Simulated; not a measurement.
**Two inputs for KB6H6**

Cell: a computed structure from the Materials Project (it need not be an observed phase), atoms as given.

Space group Fm-3 (No. 202); a = 10.5376 Å.

```csv
site,Wyckoff,site symmetry,x,y,z
K,8c,23.,0.7500,0.2500,0.7500
B,48h,m..,0.4162,0.8634,0.5000
H,48h,m..,0.6416,0.7655,0.5000
```

One atom of each set is listed; the run and its k-mesh use a cell of 26 atoms with edges of 7.45, 7.45, 7.45 Å.

Reference run. Method: Kohn–Sham DFT, PBE, plane waves and PAW, scalar-relativistic, 420 eV cutoff, Γ-centred 6×6×6 k-points, Fermi–Dirac smearing 0.05 eV.

(1) The input is changed as follows: `basis.xc_grid`: not typed → 4; `hamiltonian.xc`: pbe → lda. What happens to V_zz (10²¹ V/m²) and η?

Results:

(1) 

```
site  V_zz reference  η reference  V_zz changed  η changed
   B           -0.75         0.10         -0.80       0.09
   H            1.97         0.06          1.97       0.05
```

The largest change of V_zz is on B, from -0.75 to -0.80. In per cent, |V_zz| changes by +6 on B, 0 on H (all sites that start above 0.5). Sites without a gradient aren't listed. At these positions the changed run has forces up to 0.6 eV/Å, so its atoms aren't at their own equilibrium. SCF iterations: 7 and 7.

Time and hardware: of two timed runs behind this (inputs of 26 atoms), the shorter took 29 s of wall time and the longer 32 s, on one thread of Arm Neoverse V1. Launch command: `dft run input.yaml --threads 1 --pin off --max-ram 2560MiB --backend cpu --events-out ev --progress --plain --runs-dir out`. The hosts were shared, and the program was a development build.
